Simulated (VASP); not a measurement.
Runs of VASP 6.6.1 on TaW. The cell holds a slab with vacuum, 6 atoms: a = 2.816 Å, b = 2.816 Å, c = 26.303 Å, α = 90.00°, β = 90.00°, γ = 110.04°. 

| task | level | U | cell | k mesh | smearing | gap on the mesh (eV) | largest force (eV/Å) |
| --- | --- | --- | --- | --- | --- | --- | --- |
| single point | PBEsol+U | Ta d U = 4 eV, W d U = 4 eV | as given | 7 × 7 × 1 | fermi-dirac 0.05 eV | none | (b) |
| single point | PBEsol+U | Ta d U = 6 eV, W d U = 6 eV | as given | 7 × 7 × 1 | fermi-dirac 0.05 eV | none | 0.45 |
| single point | PBEsol+U | Ta d U = 5 eV, W d U = 5 eV | as given | 7 × 7 × 1 | fermi-dirac 0.05 eV | none | 0.36 |
| single point | PBEsol+U | Ta d U = 3 eV, W d U = 3 eV | as given | 7 × 7 × 1 | fermi-dirac 0.05 eV | none | 0.43 |
| single point | PBEsol+U | Ta d U = 8 eV, W d U = 8 eV | as given | 7 × 7 × 1 | fermi-dirac 0.05 eV | none | 0.89 |
| single point | PBE | - | the (0 0 1) slab of TaW, cut from the database cell, not relaxed | 10 × 10 × 1 | fermi-dirac 0.05 eV | none | 0.60 |
| single point | PBEsol+U | Ta d U = 2 eV, W d U = 2 eV | as given | 7 × 7 × 1 | fermi-dirac 0.05 eV | none | (a) |
| work function | PBE | - | the (0 0 1) slab of TaW, cut from the database cell, not relaxed | 10 × 10 × 1 | gaussian 0.05 eV | none | 0.62 |

Alike in all rows: potentials or basis VASP PAW PBE potentials, release 64 (W_sv, Ta_pv); no spin polarisation; cutoff (eV) 520.

Estimate the missing entries.

(a) 0.46; (b) 0.39.

Caveats: the PAW data sets were made with another functional, which shifts forces and pressure a little (some runs); U without spin polarisation on a metal has little footing (some runs); the U is typed as a test and isn't derived for this compound (some runs).

A k mesh can miss the band edges, and the runs leave out spin-orbit coupling on Ta, W.

A gap of «none» marks a metal or a gap under the smearing width.

Not every run made on this cell is shown here.

Time and hardware: 8 timed runs behind this took 4.2 to 6.4 min of wall time each (median 4.3 min), on one MPI rank of Intel Xeon 6975P-C (Granite Rapids) or Intel Xeon Platinum 8488C (Sapphire Rapids). Among them: PBEsol+U single point (6 runs), 4.2 to 4.5 min each; PBE single point, 6.4 min. Launch command: `mpirun -np 1 vasp_std > vasp.out`. The times give a sense of scale, and aren't a controlled comparison. The hosts were shared with other jobs, which can slow a run.
